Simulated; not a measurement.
Runs of the program on HgS. It takes space group Fm-3m (No. 225, cubic). Conventional cell: a = 5.582 Å, b = 5.582 Å, c = 5.582 Å, α = 90.00°, β = 90.00°, γ = 90.00°. Around Hg (site symmetry m-3m) lie 6 S at 2.79 Å. Around S (site symmetry m-3m) lie 6 Hg at 2.79 Å. Measurements of this composition are mostly on another form, of space group No. 152.

| task | level | points for each segment of the path | gap on the mesh (eV) | pressure (GPa) | V0 of scaled cells (Å³/atom) | B0 (GPa) |
| --- | --- | --- | --- | --- | --- | --- |
| band structure | HSE06 | 4 | none | -2.6 | - | - |
| equation of state | PBE0 | - | - | - | 20.92 | (b) |
| equation of state | HSE06 | - | - | - | 20.97 | (a) |
| single point | PBE0 | - | none | -2.7 | - | - |

Alike in all rows: potentials or basis built-in PAW; no spin polarisation; cell as given; k mesh 6 × 6 × 6; cutoff (eV) 420; smearing fermi-dirac 0.05 eV.

Question: Fill in the values left out.

Answer: (a) 78; (b) 77.

Caveats: the PAW data sets come from PBE, with cores solved anew for the run's functional, which leaves a small shift of forces and pressure (some runs); the thresholds are loose for stress (some runs); the PAW data sets were made with another functional, which shifts forces and pressure a little (some runs); spin-orbit coupling is left out, which moves the levels of the heavy elements (some runs).

A k mesh can miss the band edges, and the runs leave out spin-orbit coupling on Hg.

A gap of «none» marks a metal or a gap under the smearing width.

Wall times with 2 atoms in the input: PBE0 single point, 13 s on one NVIDIA H100 GPU, with 2 threads; HSE06 band structure, 44 s on one NVIDIA H100 GPU, with 2 threads; HSE06 equation of state, 1.8 min on 2 threads; PBE0 equation of state, 2.1 min on 2 threads. They ran on 2 threads of AMD EPYC 7R13 (Zen 3), plus one NVIDIA H100 GPU for 2 of the runs. This isn't a like-for-like benchmark. The hosts were shared, and the program was a development build.
